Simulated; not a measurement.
Runs of the program on ScF3. Symmetry: Pm-3m, No. 221, cubic system. Conventional cell: a = 4.012 Å, b = 4.012 Å, c = 4.012 Å, α = 90.00°, β = 90.00°, γ = 90.00°. Sc (site symmetry m-3m) is surrounded by 6 F at 2.01 Å. F (site symmetry 4/mmm) has 2 Sc at 2.01 Å as nearest neighbours.

```csv
task,level,cell,cutoff (eV),points for each segment of the path,gap on the mesh (eV),pressure (GPa)
band structure,revPBE,as given,420,14,(a),(b)
band structure,RPBE,as given,420,14,6.44,6.6
relaxation of cell and atoms,RPBE,relaxed,420,-,6.06,0.0
band structure,r2SCAN,as given,500,14,7.09,1.4
```

Alike in all rows: potentials or basis built-in PAW; no spin polarisation; k mesh 7 × 7 × 7; smearing fermi-dirac 0.05 eV.

Task: Estimate the missing entries.

Result: (a) 6.42; (b) 6.0.

Caveats: the PAW data sets come from PBE, with cores solved anew for the run's functional, which leaves a small shift of forces and pressure; odd divisions of the mesh miss points on the zone boundary, where band edges often lie, so the gap on the mesh can be too wide (some runs); the plane-wave basis is chosen anew once the cell has moved, so the energies of steps on either side of that aren't comparable (some runs).

A k mesh can miss the band edges.

Runs at the PBE level aren't shown here.

Wall times with 4 atoms in the input: revPBE band structure, 3.2 s; RPBE band structure, 4.1 s; r2SCAN band structure, 5.2 s; RPBE cell relaxation, 11 s. They ran on 2 threads of Intel Xeon at 2.7 GHz. This isn't a like-for-like benchmark. The hosts were shared with other jobs. The program was a development build.
